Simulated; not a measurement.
## LaSF

Method: HSE06, scalar-relativistic; no spin polarisation; PAW, 420 eV, Γ-centred 4×4×4 mesh, 0.05 eV Gaussian smearing; PAW files: the program's generated set soft_2.

```yaml
crystal:
  lattice:
    - [4.03930, 0.00000, 0.00000]
    - [0.00000, 4.03930, 0.00000]
    - [0.00000, 0.00000, 6.98553]
  atoms:
    - { symbol: La, position: [0.50000, 0.00000, 0.23065] }
    - { symbol: La, position: [0.00000, 0.50000, 0.76935] }
    - { symbol: S, position: [0.50000, 0.00000, 0.65002] }
    - { symbol: S, position: [0.00000, 0.50000, 0.34998] }
    - { symbol: F, position: [0.00000, 0.00000, 0.00000] }
    - { symbol: F, position: [0.50000, 0.50000, 0.00000] }
```

The chain of runs began from a cell as deposited in COD, expanded in volume.

The volume is at zero pressure for this level.

The cell has space group P4/nmm (read at 0.01 Å). In it the stress is 0.01, 0.01, -0.02, 0.00, 0.00, 0.00 GPa and the largest force component 0.009 eV/Å. Each change below starts from this cell, without further relaxation. Stress is in GPa, positive in compression, in the order xx, yy, zz, yz, xz, xy; energies are counted from the cell above.

**Question.** One atom was moved along a Cartesian axis, and these forces appeared. Which atom, and about how far?
```
atom  Fx (eV/Å)     Fy      Fz
 La1      0.013  0.000   0.010
 La2     -0.390  0.000  -0.021
  S3      0.206  0.000  -0.005
  S4      0.033  0.000  -0.006
  F5      0.054  0.000   0.004
  F6      0.085  0.000   0.019
```

**Answer.** Atom 2 (La) is moved by 0.08 Å along x; the energy changes by 15.5 meV per cell.

**Question.** What stress follows from an engineering strain of 3 % in yy, atoms carried along?

**Answer.** -1.71, -4.58, -1.92, 0.00, 0.00, 0.00 GPa; the energy changes by 50.2 meV per cell. The gap on the mesh goes from 2.37 eV to 2.38 eV.
| atom | Fx (eV/Å) | Fy | Fz |
| --- | --- | --- | --- |
| La1 | 0.000 | 0.000 | 0.028 |
| La2 | 0.000 | 0.000 | -0.028 |
| S3 | 0.000 | 0.000 | 0.061 |
| S4 | 0.000 | 0.000 | -0.061 |
| F5 | 0.000 | 0.000 | 0.093 |
| F6 | 0.000 | 0.000 | -0.093 |
The change of the stress over the strain gives a clamped-atom stiffness of about 153 GPa for this component, a secant value that lies under the elastic constant in tension and over it in compression, by several per cent for each per cent of strain.

Spin–orbit coupling, which matters for such heavy elements, is left out. Pressures of hybrids are less tightly converged.

Time and hardware: 3 timed runs behind this (HSE06 single point; inputs of 6 atoms) took 81 s to 7.2 min of wall time each, on 4 threads of Arm Neoverse V1. Launch command: `dft run input.yaml --threads 4 --pin off --max-ram 8192MiB --backend cpu --events-out ev --progress --plain --runs-dir out`. The hosts were shared with other jobs. The program was a development build.
